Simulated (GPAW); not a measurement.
FeSi2 (Linzhiite):

```
Fe Si
1.0
     2.68400    0.00000    0.00000
     0.00000    2.68400    0.00000
     0.00000    0.00000    5.12800
Fe Si
1 2
Direct
  0.00000 0.00000 0.00000
  0.50000 0.50000 0.73000
  0.50000 0.50000 0.27000
```

| Item | Value |
| --- | --- |
| Program | GPAW 26.7.0 |
| Task | relaxation of cell and atoms |
| Functional | PBEsol |
| Dispersion | D3 |
| Potentials or basis | PAW data sets generated in the run's folder for this functional |
| Cutoff | 600 eV |
| Basis | pw |
| k mesh | 7 × 7 × 4 |
| Occupations | fermi-dirac, width 0.05 eV |
| Spin | collinear spin, ferromagnetic start |
| Starting moments | [3.0, 0.0, 0.0] μB |

At the start: pressure -2.9 GPa; volume 12.31 Å³/atom.

**Question.** How do energy, volume and symmetry change on relaxing?

**Answer.** Over 5 steps the energy falls by 4.4 meV/atom and the volume is 12.11 Å³/atom (-1.7 %); space group P4/mmm (No. 123, to 0.05 Å); moment 0.11 μB per cell.

Step by step:
```tsv
step	energy change (eV)	largest force (eV/Å)	pressure (GPa)	volume (Å³)
1	0.0000	0.4331	-2.87	36.94
2	-0.0066	0.2504	-2.50	36.83
3	-0.0122	0.1067	-1.14	36.51
4	-0.0127	0.0703	-0.79	36.46
5	-0.0131	0.0001	0.01	36.33
```

Final structure:
```cif
data_structure
_symmetry_space_group_name_H-M 'P 1'
_symmetry_Int_Tables_number 1
_cell_length_a 2.6735
_cell_length_b 2.6735
_cell_length_c 5.0830
_cell_angle_alpha 90.000
_cell_angle_beta 90.000
_cell_angle_gamma 90.000
_cell_volume 36.33
loop_
_atom_site_label
_atom_site_type_symbol
_atom_site_fract_x
_atom_site_fract_y
_atom_site_fract_z
_atom_site_occupancy
Fe1 Fe 0.00000 0.00000 0.00000 1
Si1 Si 0.50000 0.50000 0.72708 1
Si2 Si 0.50000 0.50000 0.27292 1
```

Caveat: each step starts from the last one's moments, so a moment once lost doesn't come back; the real-space grid changes only in steps as the cell moves; pairwise dispersion overbinds metals, which lowers pressure and volume.

Run time: the PBEsol+D3 cell relaxation behind this (3 atoms in its input) took 2.2 min of wall time on one thread of Arm Neoverse V1. The host was shared, so the time is rough.
